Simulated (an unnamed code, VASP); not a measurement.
**Two plane-wave programs on InP (rvv)**

```xyz
2
Lattice="0.0000 2.9430 2.9430 2.9430 0.0000 2.9430 2.9430 2.9430 0.0000" Properties=species:S:1:pos:R:3 pbc="T T T"
In    0.0000    0.0000    0.0000
P     1.4715    1.4715    1.4715
```

Alike in both runs: functional r2SCAN; dispersion rVV10; k mesh 8 × 8 × 8; occupations gaussian, width 0.02 eV; no spin polarisation.

The unnamed code relaxed the structure, and its values are those at the end. VASP's run is a single point on that final structure, the one shown.

|  | VASP | unnamed code |
| --- | --- | --- |
| version | VASP 6.6.1 | unnamed code |
| potentials or method | VASP PAW PBE potentials, release 64 (In_d, P) | scalar-relativistic, plane waves, PAW |
| plane-wave cutoff (eV) | 520 | 500 |
| valence electrons in the cell | 18 | 18 |

|  | VASP | unnamed code | unnamed code less VASP |
| --- | --- | --- | --- |
| gap on the k mesh at the Fermi level (eV) | 1.07 | 1.06 | -0.005 |
| least direct gap on the mesh (eV) | 1.07 | 1.06 | -0.005 |
| pressure (GPa) | 0.0 | 0.0 | +0.04 |

Caveats: the PAW data sets were made with another functional, which shifts forces and pressure a little (VASP); spin-orbit coupling is left out, which moves the levels of the heavy elements. r2SCAN opens gaps a little over a GGA but as a rule still falls short of measured ones.

Time and hardware:

|  | unnamed code | VASP |
| --- | --- | --- |
| wall time | 39 s | not given |
| run on | 1 thread | 1 core |
| processor | Intel Xeon at 2.7 GHz | Intel Xeon Platinum 8375C (Ice Lake) |
| launch command | `dft run input.yaml --threads 1 --pin off --max-ram 3072MiB --backend cpu --events-out ev --progress --plain --runs-dir out` | `mpirun -np 1 vasp_std > vasp.out` |

Each run was timed once on a shared host, so it is rough. The unnamed code's time covers its whole relaxation, of 4 steps. The unnamed code was a development build.
